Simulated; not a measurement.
Mn2Ga5: reading a single point

```
Ga Mn
1.0
     8.80887    0.00000    0.00000
     0.00000    8.80887    0.00000
     0.00000    0.00000    2.69407
Ga Mn
10 4
Direct
  0.50000 0.00000 0.00000
  0.00000 0.50000 0.00000
  0.20460 0.06350 0.00000
  0.93650 0.20460 0.00000
  0.79540 0.93650 0.00000
  0.06350 0.79540 0.00000
  0.70460 0.43650 0.00000
  0.43650 0.29540 0.00000
  0.29540 0.56350 0.00000
  0.56350 0.70460 0.00000
  0.67820 0.17820 0.50000
  0.82180 0.67820 0.50000
  0.32180 0.82180 0.50000
  0.17820 0.32180 0.50000
```

The numbers come from plane-wave PAW DFT: PBE, no spin polarisation, 420 eV, 4×4×12 Γ-centred k points, fermi-dirac occupations (width 0.1 eV). Nothing was relaxed.

Problem. Where is the largest force?

Solution. The largest is on Mn11 (and as large on other atoms): 0.15 eV/Å, components (-0.10, -0.10, 0.00). It makes 31° with the line to a nearest neighbour, Ga1 at 2.60 Å, pointing towards it.

Problem. Is it stable against the elements?

Solution. 0.01 eV an atom against the elements' usual phases (free molecules for gases, crystals otherwise, with no correction for O₂ or N₂), too near zero to call. Relaxing would lower it.

Problem. Metal or insulator?

Solution. It is a metal, with about 18 states/eV a cell as the mean within 0.25 eV of the Fermi level, mostly Mn d (86 %).

Problem. What does the stress say?

Solution. The pressure is -4.6 GPa (compression positive), so with the atoms held at these fractions the cell would first shrink. The principal stresses -5.3, -4.3, -4.3 GPa differ, so its shape would change too.

Problem. Which element gives electrons and which takes them?

Solution. Bader charges in e: Mn +0.10, Ga -0.07 to -0.03. In the mean Mn gives up most and Ga takes most.

Problem. Describe some of the short contacts.

Solution. Ga–Mn at 2.60 Å: least valence density 0.30 e/Å³ and ELF 0.35 there. Ga–Ga at 2.66 Å: least valence density 0.27 e/Å³ and ELF 0.42 there. Mn–Mn at 2.69 Å: least valence density 0.28 e/Å³ and ELF 0.35 there. These are pseudo-fields; inside the PAW spheres they differ from the all-electron ones.

Origin: a database entry at a rescaled volume. Caveats: no spin polarisation, so a magnetic state may lie lower.

The run behind this (14 atoms in its input) took 4.5 min on one thread (processor not recorded). The program was a development build.
